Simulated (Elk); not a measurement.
## Deep levels in K

```xyz
2
Lattice="4.4144 0.0000 0.0000 -0.0015 4.4191 0.0000 -2.1457 -2.1873 8.0101" Properties=species:S:1:pos:R:3 pbc="T T T"
K     0.0165    1.1022    6.0127
K     2.2507    1.1296    1.9974
```

Atoms are numbered in the order listed.

The cell is the one relaxed in the Materials Project (mp-604325), not relaxed further here; entries there can be hypothetical.

Level of theory: DFT, PBE, all-electron APW+lo, Dirac cores, scalar-relativistic bands (Elk 11.2.3 with local patches).

Numerical set-up: a Γ-centred 7×7×4 k mesh, Fermi–Dirac smearing of 0.0544 eV, R·Kmax = 8 on the mean sphere radius, lmax = 10, no spin polarisation; local orbitals for empty d or f shells were added to the species files; no run of a second program bears this one out, and levels, gaps and moments can depend on Elk's basis and start.

Levels are Kohn–Sham eigenvalues in eV below the Fermi level. Cores are solved by the Dirac equation on point nuclei, without Breit or QED terms; the bands are scalar-relativistic. These are initial-state values: measured binding energies are usually larger (except deep s levels of the heaviest atoms), while splittings and shifts carry over better.

K1 (sphere radius 2.40 bohr, 17.57 e inside): 1s 3518.7, 2s 350.23, 2p1/2 278.88, 2p3/2 275.98

Q: What are the spin–orbit splittings of the core shells of K1?

A: 2p 2.9 eV.

Timing: the Elk run behind this (2 atoms in its input) took 7.8 min on one thread of Arm Neoverse V1. Launch command: `OMP_NUM_THREADS=1 elk`. The host was shared with other jobs, which can slow a run.
